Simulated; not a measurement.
## Al₃Cu₂ under compression: one row to predict

It was relaxed at this level from a Materials Project cell.

Method: DFT PBE, scalar-relativistic, plane waves, PAW. Plane waves to 420 eV, a 12×12×8 mesh through Γ for the 5-atom cell and 0.10 eV Gaussian smearing; no spin polarisation.

```
Al Cu
1.0
     4.14265    0.00000    0.00000
    -2.07133    3.58764    0.00000
     0.00000    0.00000    5.04027
Al Cu
3 2
Direct
  0.00000 0.00000 0.00000
  0.33333 0.66667 0.35119
  0.66667 0.33333 0.64881
  0.33333 0.66667 0.84018
  0.66667 0.33333 0.15982
```

The cell was set to several volumes, with shape and atoms relaxed at each where symmetry leaves them free. Pressure is positive in compression, and energies count from the lowest row. No row has a gap on its mesh.

| row | V (Å³/atom) | P (GPa) | ΔE (meV/atom) |
| --- | --- | --- | --- |
| 1 | 13.184 | 17.66 | 87.5 |
| 2 | 13.634 | 12.05 | 46.1 |
| 3 | 14.083 | ? | ? |
| 4 | 14.533 | 3.34 | 4.4 |
| 5 | 14.982 | 0.01 | 0.0 |
| 6 | 15.432 | -2.76 | 4.1 |
| 7 | 15.881 | -5.08 | 15.2 |
| 8 | 16.480 | -7.60 | 39.1 |

Task: Find B = −V·ΔP/ΔV from rows 4 and 6 and from rows 1 and 2, and from the two its slope B′ and its value B0 at zero pressure.

Result: Rows 4 and 6 give −(14.533 + 15.432)/2 × (-2.76 − (3.34))/(15.432 − 14.533) = 101.7 GPa at a mean pressure of 0.29 GPa. Rows 1 and 2 give −(13.184 + 13.634)/2 × (12.05 − (17.66))/(13.634 − 13.184) = 167.2 GPa at a mean pressure of 14.86 GPa. So B′ = (167.2 − 101.7)/(14.86 − (0.29)) = 4.50 and B0 = 101.7 − 4.50 × (0.29) = 100.4 GPa. A third-order Birch–Murnaghan fit to all the energies gives B0 = 100.9 GPa and B′ = 5.0.

Task: Estimate the pressure and energy of row 3.

Result: From row 5, V0 = 14.982 × (1 + (0.01)/100.4) = 14.983 Å³/atom. Murnaghan's form P = (B0/B′)·[(V0/V)^B′ − 1] gives (100.4/4.50) × [(14.983/14.083)^4.50 − 1] = 7.17 GPa; the computed pressure is 7.31 GPa, so the estimate is off by -0.14 GPa. The work of compression from row 4, with the mean of the two pressures, gives ΔE = 4.4 + (7.17 + 3.34)/2 × (14.533 − 14.083)/160.2 × 1000 = 19.2 meV/atom (1 eV/Å³ = 160.2 GPa); the computed value is 19.1 meV/atom.

All volumes keep the k mesh of the relaxed cell. Symmetry constrained the relaxation, so the result can be a saddle point.

Wall-clock times with 5 atoms in the input, where recorded: PBE fixed-volume relaxation (7 runs), 33 to 48 s each; PBE cell relaxation, 58 s. They ran on one thread of Intel Xeon Platinum 8488C (Sapphire Rapids). Launch command: `dft run input.yaml --threads 1 --pin off --max-ram 2560MiB --backend cpu --events-out ev --progress --plain --runs-dir out`. This isn't a like-for-like benchmark. The hosts were shared with other jobs. The program was a development build.
